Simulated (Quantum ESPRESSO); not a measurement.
## NaMgF3 in Quantum ESPRESSO: convergence with k mesh

Input of the first run (k mesh 1 × 1 × 1); the others differ in this setting and in those tied to it:

File pw.in:

```
&CONTROL
  calculation = 'scf'
  prefix = 'pwscf'
  outdir = './tmp'
  pseudo_dir = './pseudo'
  tprnfor = .true.
  tstress = .true.
  disk_io = 'nowf'
/
&SYSTEM
  ibrav = 0
  nat = 5
  ntyp = 3
  ecutwfc = 36
  ecutrho = 216
  nbnd = 28
  occupations = 'smearing'
  smearing = 'fd'
  degauss = 0.00999582
/
&ELECTRONS
  conv_thr = 1d-09
  electron_maxstep = 120
  mixing_beta = 0.5
/
ATOMIC_SPECIES
Mg    24.3050 Mg.LDA_PW-JTH.UPF
Na    22.9898 Na.LDA_PW-JTH.UPF
F     18.9984 F.LDA_PW-JTH.UPF
CELL_PARAMETERS angstrom
   3.9508390000    0.0000000000    0.0000000000
   0.0000000000    3.9508390000    0.0000000000
   0.0000000000    0.0000000000    3.9508390000
ATOMIC_POSITIONS crystal
Mg     0.5000000000    0.5000000000    0.5000000000
Na     0.0000000000    0.0000000000    0.0000000000
F      0.0000000000    0.5000000000    0.5000000000
F      0.5000000000    0.0000000000    0.5000000000
F      0.5000000000    0.5000000000    0.0000000000
K_POINTS automatic
1 1 1 0 0 0
```

Potentials or basis: JTH 2.0 LDA.

Command:

```bash
$ OMP_NUM_THREADS=1 pw.x -in pw.in > pw.out
```

The cell comes from a database or a generator and needn't be the stable form of this composition.

Hardware: 1 thread of Arm Neoverse V1, with other jobs on the host.

The values tried are 1 × 1 × 1, 2 × 2 × 2, 3 × 3 × 3, 4 × 4 × 4, 5 × 5 × 5, 6 × 6 × 6, 7 × 7 × 7, 8 × 8 × 8, 10 × 10 × 10, loosest first. From which on does the energy stay within 1 meV/atom of the tightest run that finished?

From 4 × 4 × 4 on.

```
      k mesh  energy less the tightest run, at zero smearing (meV/atom)  gap on the mesh (eV)  SCF cycles  CPU time (s)  peak memory (GiB)
   1 × 1 × 1                                                     581.39                 5.596           8           2.1               0.05
   2 × 2 × 2                                                       4.99                 5.606           9           3.9               0.05
   3 × 3 × 3                                                       1.53                 5.783           8           3.6               0.05
   4 × 4 × 4                                                      -0.60                 5.616           9           7.1               0.06
   5 × 5 × 5                                                      -0.20                 5.679           9             7               0.06
   6 × 6 × 6                                                       0.02                 5.616           9            12               0.06
   7 × 7 × 7                                                      -0.09                 5.647           8            11               0.06
   8 × 8 × 8                                                       0.08                 5.615           9            20               0.07
10 × 10 × 10                                                       0.00                 5.614           9            32               0.09
```

Against the tightest run, the gap on the mesh stays within 0.01 eV from 8 × 8 × 8 on. Meshes of other sizes hit other points, so gaps and Fermi surfaces needn't settle smoothly. The tightest run that finished is the yardstick and may itself not be fully converged.

The version of Quantum ESPRESSO was 7.5.
